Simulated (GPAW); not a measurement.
# P2W (Cmc2_1) in GPAW: notebook

One crystal, P2W, is run at these levels: PBEsol, LDA; tasks: band structure, equation of state.

Program: GPAW 26.7.0. These are calculated values, not measurements. Logs are shortened: lines on timing, memory, paths and dates and some standing lists are left out, and cuts for length are marked. The log counts tension as positive stress, the text compression.

## (1) The crystal as given

Symmetry: Cmc2_1, No. 36, orthorhombic system. Conventional cell: a = 3.165 Å, b = 11.160 Å, c = 4.973 Å, α = 90.00°, β = 90.00°, γ = 90.00°. Around W (site symmetry m) lie 7 P at 2.48 to 2.49 Å. P (site symmetry m) has 1 P at 2.15 Å as nearest neighbours. P (site symmetry m) is surrounded by 1 P at 2.15 Å.

## (2) Band structure, PBEsol

Contents of run.py:

```python
from ase import Atoms
from ase.dft.bandgap import bandgap
from ase.io import write
from ase.units import GPa
from gpaw import GPAW, PW, setup_paths

setup_paths.insert(0, '.')

atoms = Atoms(['W', 'W', 'P', 'P', 'P', 'P'],
              cell=[[1.58245, -5.57995, 0.0],
                    [1.58245, 5.57995, 0.0],
                    [0.0, 0.0, 4.9732]],
              scaled_positions=[[0.09314, 0.90686, 0.5],
                                [0.90686, 0.09314, 0.0],
                                [0.298, 0.702, 0.3003],
                                [0.702, 0.298, 0.8003],
                                [0.4299, 0.5701, 0.6167],
                                [0.5701, 0.4299, 0.1167]],
              pbc=True)

calc = GPAW(mode=PW(600),
            xc='PBEsol',
            kpts={'size': (6, 6, 4), 'gamma': True},
            occupations={'name': 'fermi-dirac', 'width': 0.05},
            nbands=43,
            convergence={'density': 1e-05, 'energy': 1e-05},
            maxiter=150,
            txt='gpaw.txt')
atoms.calc = calc
energy = atoms.get_potential_energy()
forces = atoms.get_forces()
stress = atoms.get_stress()
calc.write('gs.gpw')
write('result.traj', atoms)
print(f'Energy: {energy:.6f} eV')
print('Forces (eV/A):')
print(forces.round(4))
print('Stress (GPa):', (stress / GPa).round(3))
print('Fermi level:', round(calc.get_fermi_level(), 4), 'eV')
print(f'Gap: {bandgap(calc)[0]:.4f} eV, direct: {bandgap(calc, direct=True)[0]:.4f} eV')

path = atoms.cell.bandpath('GXSRAZGYX1A1TY,ZT', npoints=60, eps=1e-4)
bs_calc = calc.fixed_density(kpts=path, symmetry='off', nbands=63,
                             convergence={'bands': 'CBM+6.0', 'eigenstates': 1e-6}, txt='bands.txt')
bs = bs_calc.band_structure()
bs.write('bs.json')
print(f'Gap on the path: {bandgap(bs_calc)[0]:.4f} eV')
```

Potentials or basis: PAW data sets generated in the run's folder for this functional, pw.

On the command line:

```console
gpaw-setup -f PBEsol P W
OMP_NUM_THREADS=1 python run.py
```

gpaw.txt:

```text
__  _  _
 | _ |_)|_||  |
 |__||  | ||/\| - 26.7.0

Input parameters:
  mode=PW(ecut=600.0),
  convergence={'density': 1e-05, 'energy': 1e-05},
  kpts=MonkhorstPack(size=(6, 6, 4), gamma=True),
  maxiter=150,
  nbands=43,
  occupations=Occupations(name='fermi-dirac', width=0.05),
  xc=XC(name='PBEsol')

Diagonalizing LCAO Hamiltonian
Converting LCAO to pw mode

             W
          P
         P P

          P

       W

Atoms  # Å, Bohr magnetons
|   | symbol |        x |         y |        z |    initial magnetic moments |
|---|--------|----------|-----------|----------|-----------------------------|
| 0 |      W | 1.582450 |  4.540517 | 2.486600 | ( 0.0000,  0.0000,  0.0000) |
| 1 |      W | 1.582450 | -4.540517 | 0.000000 | ( 0.0000,  0.0000,  0.0000) |
| 2 |      P | 1.582450 |  2.254300 | 1.493452 | ( 0.0000,  0.0000,  0.0000) |
| 3 |      P | 1.582450 | -2.254300 | 3.980052 | ( 0.0000,  0.0000,  0.0000) |
| 4 |      P | 1.582450 |  0.782309 | 3.066972 | ( 0.0000,  0.0000,  0.0000) |
| 5 |      P | 1.582450 | -0.782309 | 0.580372 | ( 0.0000,  0.0000,  0.0000) |

Unit cell  # Å
| periodic |        x |         y |        z |  lengths |     angles |
|----------|----------|-----------|----------|----------|------------|
|      yes | 1.582450 | -5.579950 | 0.000000 | 5.799999 |  90.000000 |
|      yes | 1.582450 |  5.579950 | 0.000000 | 5.799999 |  90.000000 |
|      yes | 0.000000 |  0.000000 | 4.973200 | 4.973200 | 148.333780 |

Number of symmetries: 2
Symmetry operations  # r_c * U_cc + t_c -> r_c
|   | kind |            matrix            |
|---|------|------------------------------|
| 0 |  E   |  1, 0, 0,  0, 1, 0,  0, 0, 1 |
| 1 |  σ   |  0,-1, 0, -1, 0, 0,  0, 0, 1 |

BZ-sampling:
  Number of BZ points: 144
  Number of IBZ points: 47

  Monkhorst-Pack size: [6, 6, 4]
  Monkhorst-Pack shift: [0.08333333333333333, 0.08333333333333333, 0.125]

K-points  # in reciprocal-cell coordinates
|     |                                coordinates |     weight |
|-----|--------------------------------------------|------------|
|   0 | (  0.00000000,   0.00000000,   0.00000000) | 0.00694444 |
|   1 | (  0.00000000,   0.00000000,   0.25000000) | 0.01388889 |
|   2 | (  0.00000000,   0.00000000,   0.50000000) | 0.00694444 |
|   3 | (  0.16666667,  -0.16666667,  -0.25000000) | 0.01388889 |
|   4 | (  0.16666667,  -0.16666667,   0.00000000) | 0.01388889 |
|   5 | (  0.16666667,  -0.16666667,   0.25000000) | 0.01388889 |
|   6 | (  0.16666667,  -0.16666667,   0.50000000) | 0.01388889 |
|   7 | (  0.16666667,   0.00000000,  -0.25000000) | 0.02777778 |
|   8 | (  0.16666667,   0.00000000,   0.00000000) | 0.02777778 |
|   9 | (  0.16666667,   0.00000000,   0.25000000) | 0.02777778 |
| ... |                                            |            |
|  46 | (  0.50000000,   0.50000000,   0.50000000) | 0.00694444 |

Plane wave coefficients: 2960
Cutoff: 600.0 eV

Spin-components: 1 (collinear spins)
Bands:           43
Projectors:      32
Spin-degeneracy: 2
Datatype:        complex128

Parallelization:
  kpt:    1
  domain: 1
  band:   1

Density:
  Valence electrons: 48.0
  Components: 1
  Grid points: [35 35 30]
  Charge: 0.0  # |e|

Potential:
  Grid points: [35 35 30]

species:
  W:
    name:    Tungsten
    Z:       74.0
    valence: 14
    core:    60
    charge:  0.0  # [|e|]
    compensation charges:
      type: gauss
      rc: 0.40  # [Å]
      lmax: 2
    cutoffs:
      filter: 2.36  # [Å]
      core: 3.02  # [Å]
    projectors
    | kind |    occ | energy [eV] | rcut [Å] |
    |------|--------|-------------|----------|
    |   5s |  2.000 |     -78.864 |    1.344 |
    |   6s |  2.000 |      -5.730 |    1.344 |
    |   5p |  6.000 |     -43.252 |    1.355 |
    |   6p |  0.000 |      -1.338 |    1.355 |
    |   5d |  4.000 |      -4.526 |    1.228 |
    |    d |        |      22.686 |    1.228 |

    Using partial waves for W as LCAO basis

  P:
    name:    Phosphorus
    Z:       15.0
    valence: 5
    core:    10
    charge:  0.0  # [|e|]
    compensation charges:
      type: gauss
      rc: 0.30  # [Å]
      lmax: 2
    cutoffs:
      filter: 1.69  # [Å]
      core: 1.81  # [Å]
    projectors
    | kind |    occ | energy [eV] | rcut [Å] |
    |------|--------|-------------|----------|
    |   3s |  2.000 |     -13.916 |    0.953 |
    |   3p |  3.000 |      -5.479 |    0.953 |
    |    s |        |      13.296 |    0.953 |
    |    p |        |      21.732 |    0.953 |
    |    d |        |       0.000 |    0.953 |

    Using partial waves for P as LCAO basis

Reference energy: -914433.109319  # eV

eigensolver:
  PPCG
  Converge bands: occupied
  niter=2

density mixing:
  MSR1-Mixer
  Pratt-step length: 0.05
  Maximum mixing coefficient: 0.75
  Old densities: 10
  SVD Regularization: 0.005
  Good broyden scale: 1.0
  Trust region scale: 1.0
  Backstep threshold: 4.0
  History deletion threshold: 6.0
  Fourier metric: weight=20.0, sigma=0.015

occupation numbers:
  Fermi-Dirac:
    width: 0.0500  # eV

poisson solver:
  ecut: 4800.0  # eV

xc functional:
  name: PBEsol with 2 nearest neighbor stencil

convergence criteria:
- Maximum integral of absolute [dens]ity change: 1e-05 electrons / valence electron
- Maximum [total energy] change in last 3 cyles: 1e-05 eV / valence electron
- Maximum integral of absolute [eigenst]ate change: 4e-08 eV^2 / valence electron
maximum number of iterations: 150

SCF iterations
|iter     | |      energy | eigst |  dens |
|---------|-|-------------|-------|-------|
|iter:   1| |  -50.676847 | +0.37 |       |
|iter:   2| |  -50.933290 | -1.67 | -1.19 |
|iter:   3| |  -51.729747 | -1.13 | -1.21 |
|iter:   4| |  -50.725721 | -1.28 | -1.23 |
|iter:   5| |  -50.686221 | -2.17 | -1.64 |
|iter:   6| |  -50.649828 | -3.06 | -1.93 |
|iter:   7| |  -50.648350 | -3.85 | -2.34 |
|iter:   8| |  -50.646975 | -4.56 | -2.68 |
|iter:   9| |  -50.646917 | -5.72 | -3.07 |
|iter:  10| |  -50.646920c| -6.63 | -3.65 |
|iter:  11| |  -50.646920c| -7.68c| -4.43 |
|iter:  12| |  -50.646920c| -8.10c| -4.97 |
|iter:  13| |  -50.646920c| -8.61c| -5.30c|

Converged in 13 steps
Energy contributions relative to reference atoms: (reference = -914433.109319)

Energy contributions:
  Kinetic:          35.257448
  Coulomb:         -32.384020
  Zero:             -0.217209
  External:          0.000000
  Xc:              -53.297669
  Entropy:          -0.010938
  Spinorbit:         0.000000
  ----------------------------
  Free energy:     -50.652389
  Extrapolated:    -50.646920

dipole moment: (0.000011, 0.000003, -22.144014)  # |e|*Ang

Fermi level: 11.651
Eigenvalues  # (at kpt = [0.000, 0.000, 0.000])
| band index |      eig [eV] | occ [0-2] |
|------------|---------------|-----------|
|          0 |       -62.234 |     2.000 |
|        ... |               |           |
|         16 |         7.482 |     2.000 |
|         17 |         8.987 |     2.000 |
|         18 |         9.045 |     2.000 |
|         19 |         9.083 |     2.000 |
|         20 |         9.466 |     2.000 |
|         21 |        10.058 |     2.000 |
[... 8 lines left out ...]
|         30 |        16.108 |     0.000 |
|         31 |        16.890 |     0.000 |
|        ... |               |           |
|         42 |        22.951 |     0.000 |

No gap
No difference between direct/indirect transitions

Forces  # eV/Ang
|       x |        y |        z |
|---------|----------|----------|
| 0.00000 |  0.05549 | -0.00372 |  # W    0
| 0.00000 | -0.05554 | -0.00367 |  # W    1
| 0.00000 |  0.17545 | -0.13081 |  # P    2
| 0.00000 | -0.17541 | -0.13073 |  # P    3
| 0.00000 | -0.12891 |  0.13450 |  # P    4
| 0.00000 |  0.12887 |  0.13451 |  # P    5

Stress tensor  # eV/Ang^3
|        x |         y |         z |
|----------|-----------|-----------|
| 0.011171 |  0.000000 |  0.000000 |
| 0.000000 |  0.009392 | -0.000000 |
| 0.000000 | -0.000000 |  0.010364 |

# Writing to gs.gpw (mode='')
```

It took 6.5 min on 1 thread of Intel Xeon at 2.70GHz, shared host; peak memory 0.6 GiB.

What came out:

```
Free energy             : -50.6524 eV
Pressure                : -1.7 GPa
Largest force           : 0.219 eV/Å
Band gap along the path : none (metal or under the smearing width)
```

Forces in eV/Å, atoms in the order of the input:
```
W    0.000  0.055 -0.004
W    0.000 -0.056 -0.004
P    0.000  0.175 -0.131
P    0.000 -0.175 -0.131
P    0.000 -0.129  0.135
P    0.000  0.129  0.135
```

Stress tensor (GPa, compression positive):
```
-1.79  0.00  0.00
 0.00 -1.50  0.00
 0.00  0.00 -1.66
```

Levels at the corners of the path, in eV from the Fermi level:
| point | band 22 | band 23 | band 24 | band 25 | band 26 | band 27 |
| --- | --- | --- | --- | --- | --- | --- |
| Γ | -1.59 | -1.26 | -0.96 | 0.22 | 1.27 | 1.28 |
| X | -2.40 | -2.00 | 0.06 | 1.36 | 1.94 | 2.62 |
| S | -2.81 | -1.71 | 0.16 | 1.03 | 2.23 | 2.69 |
| R | -3.38 | -1.09 | -1.09 | 1.24 | 1.24 | 2.59 |
| A | -3.24 | -1.27 | -1.27 | 1.78 | 1.78 | 2.56 |
| Z | -1.22 | -0.23 | -0.23 | 0.91 | 0.91 | 1.91 |
| Γ | -1.59 | -1.26 | -0.96 | 0.22 | 1.27 | 1.28 |
| Y | -1.50 | -1.24 | -0.82 | -0.17 | 0.45 | 0.98 |
| X1 | -2.40 | -2.00 | 0.06 | 1.36 | 1.94 | 2.62 |
| A1 | -3.24 | -1.27 | -1.27 | 1.78 | 1.78 | 2.56 |
| T | -1.81 | -1.18 | -1.18 | 0.96 | 0.96 | 2.71 |
| Y | -1.50 | -1.24 | -0.82 | -0.17 | 0.45 | 0.98 |
| Z | -1.22 | -0.23 | -0.23 | 0.91 | 0.91 | 1.91 |
| T | -1.81 | -1.18 | -1.18 | 0.96 | 0.96 | 2.71 |

Caveat: spin-orbit coupling is left out, which moves the levels of the heavy elements; the program warned that so skewed a cell can give wrong results.

## (3) Band structure, LDA

run.py, as its differences from that of step 2:

```diff
@@ -4,5 +4,3 @@
 from ase.units import GPa
-from gpaw import GPAW, PW, setup_paths
-
-setup_paths.insert(0, '.')
+from gpaw import GPAW, PW
 
@@ -21,3 +19,3 @@
 calc = GPAW(mode=PW(600),
-            xc='PBEsol',
+            xc='LDA',
             kpts={'size': (6, 6, 4), 'gamma': True},
```

Potentials or basis: the program's PAW data sets (release 1.2.1) made for this functional, pw.

On the command line:

```console
OMP_NUM_THREADS=1 python run.py
```

Wall time 5.6 min (1 thread of Intel Xeon at 2.70GHz, shared host); peak memory 0.6 GiB.

The run converged. Its results:

* Free energy: -52.6297 eV
* Pressure: -5.2 GPa
* Largest force: 0.273 eV/Å
* Band gap along the path: none (metal or under the smearing width)

Forces in eV/Å, atoms in the order of the input:
```
W    0.000  0.049 -0.033
W    0.000 -0.049 -0.033
P    0.000  0.079 -0.142
P    0.000 -0.079 -0.142
P    0.000 -0.209  0.175
P    0.000  0.209  0.175
```

Stress tensor (GPa, compression positive):
```
-5.19  0.00  0.00
 0.00 -5.25  0.00
 0.00  0.00 -5.04
```

Levels at the corners of the path, in eV from the Fermi level:
```
point  band 22  band 23  band 24  band 25  band 26  band 27
    Γ    -1.60    -1.25    -0.96     0.22     1.26     1.27
    X    -2.38    -1.96     0.07     1.38     1.92     2.61
    S    -2.77    -1.67     0.18     1.04     2.21     2.65
    R    -3.35    -1.07    -1.07     1.24     1.24     2.56
    A    -3.23    -1.25    -1.25     1.78     1.78     2.53
    Z    -1.21    -0.24    -0.24     0.92     0.92     1.91
    Γ    -1.60    -1.25    -0.96     0.22     1.26     1.27
    Y    -1.48    -1.24    -0.81    -0.18     0.46     0.97
   X1    -2.38    -1.96     0.07     1.38     1.92     2.61
   A1    -3.23    -1.25    -1.25     1.78     1.78     2.53
    T    -1.80    -1.18    -1.18     0.97     0.97     2.70
    Y    -1.48    -1.24    -0.81    -0.18     0.46     0.97
    Z    -1.21    -0.24    -0.24     0.92     0.92     1.91
    T    -1.80    -1.18    -1.18     0.97     0.97     2.70
```

Caveat: spin-orbit coupling is left out, which moves the levels of the heavy elements; the program warned that so skewed a cell can give wrong results.

## (4) Equation of state, LDA

Contents of run.py:

```python
from ase import Atoms
from ase.eos import EquationOfState
from ase.io import Trajectory
from ase.units import GPa
from gpaw import GPAW, PW

atoms = Atoms(['W', 'W', 'P', 'P', 'P', 'P'],
              cell=[[1.58245, -5.57995, 0.0],
                    [1.58245, 5.57995, 0.0],
                    [0.0, 0.0, 4.9732]],
              scaled_positions=[[0.09314, 0.90686, 0.5],
                                [0.90686, 0.09314, 0.0],
                                [0.298, 0.702, 0.3003],
                                [0.702, 0.298, 0.8003],
                                [0.4299, 0.5701, 0.6167],
                                [0.5701, 0.4299, 0.1167]],
              pbc=True)

traj = Trajectory('eos.traj', 'w')
volumes, energies = [], []
for x in [0.94, 0.96, 0.98, 1.0, 1.02, 1.04, 1.06]:
    a = atoms.copy()
    a.set_cell(atoms.cell * x**(1 / 3), scale_atoms=True)
    calc = GPAW(mode=PW(600),
                xc='LDA',
                kpts={'size': (6, 6, 4), 'gamma': True},
                occupations={'name': 'fermi-dirac', 'width': 0.05},
                nbands=43,
                convergence={'density': 1e-05, 'energy': 1e-05},
                maxiter=150,
                txt=f'eos-{x:.2f}.txt')
    a.calc = calc
    energies.append(a.get_potential_energy(force_consistent=True))
    volumes.append(a.get_volume())
    p = -a.get_stress()[:3].mean() / GPa
    calc.write(f'eos-{x:.2f}.gpw')
    traj.write(a)
    print(f'{x:.2f} {volumes[-1]:10.4f} A^3 {energies[-1]:14.6f} eV {p:9.3f} GPa', flush=True)

v0, e0, B = EquationOfState(volumes, energies, eos='birchmurnaghan').fit()
print(f'V0 = {v0:.4f} A^3, E0 = {e0:.6f} eV, B0 = {B / GPa:.2f} GPa')
```

On the command line:

```console
OMP_NUM_THREADS=1 python run.py
```

Run time: 27 min. Hardware: 1 thread of Arm Neoverse V1, shared host; peak memory 0.73 GiB.

Results (log left out):

```yaml
Equilibrium_volume: 14.29 Å³/atom
Bulk_modulus_at_fixed_shape_and_positions: 227 GPa
Pressure_derivative_of_the_bulk_modulus: 4.4
```

Energy against volume, from the lowest point:
```
volume (Å³/atom)  energy (meV/atom)
          13.760              15.07
          14.052               2.87
          14.345               0.00
          14.638               5.48
          14.931              18.43
          15.223              38.07
          15.516              63.68
```

Caveat: the cell was scaled at fixed shape and fractional positions, which overstates the stiffness of a crystal with free parameters, most of all of layers and chains; the program warned that so skewed a cell can give wrong results. Spin-orbit coupling is left out, which matters for the levels of W.
